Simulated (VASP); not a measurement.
# GaIr under changes of volume

One of the cells (13.825 Å³/atom); the others are scaled copies at fixed shape and fractional positions:

```xyz
2
Lattice="3.0239 0.0000 0.0000 0.0000 3.0239 0.0000 0.0000 0.0000 3.0239" Properties=species:S:1:pos:R:3 pbc="T T T"
Ir    1.5119    1.5119    1.5119
Ga    0.0000    0.0000    0.0000
```

| Item | Value |
| --- | --- |
| Program | VASP 6.6.1 |
| Functional | PBE |
| Potentials or basis | VASP PAW PBE potentials, release 64 (Ir, Ga_d) |
| Cutoff | 520 eV |
| k mesh | 9 × 9 × 9 |
| Occupations | fermi-dirac, width 0.05 eV |
| Spin | no spin polarisation |

```csv
volume (Å³/atom),energy over the lowest point (meV/atom),pressure (GPa)
12.741,148.10,33.7
13.012,97.42,26.2
13.283,58.74,19.5
13.825,?,?
14.096,2.36,3.5
14.367,0.00,-0.7
```

Q: What does the run at 13.825 Å³/atom give?

A: Energy over the lowest point 12.30 meV/atom; pressure 8.2 GPa.

Worked out: A Birch-Murnaghan fit of order 3 (a polynomial in V^(-2/3)) to the other rows has its minimum at 14.32 Å³/atom with B0 = V·E''(V) = 215 GPa and B' = 5.0. It gives 12.31 meV/atom at 13.825 Å³/atom, against the run's 12.30, and -dE/dV = 8.3 GPa, against 8.2.

Energies are extrapolated to zero smearing.

Time and hardware: 6 timed runs behind this (PBE equation of state; inputs of 2 atoms) took 8.4 to 9.9 s of wall time each (median 9 s), on one MPI rank of AMD EPYC 9R45 (Zen 5). Launch command: `mpirun -np 1 vasp_std > vasp.out`. The hosts were shared with other jobs, which can slow a run.
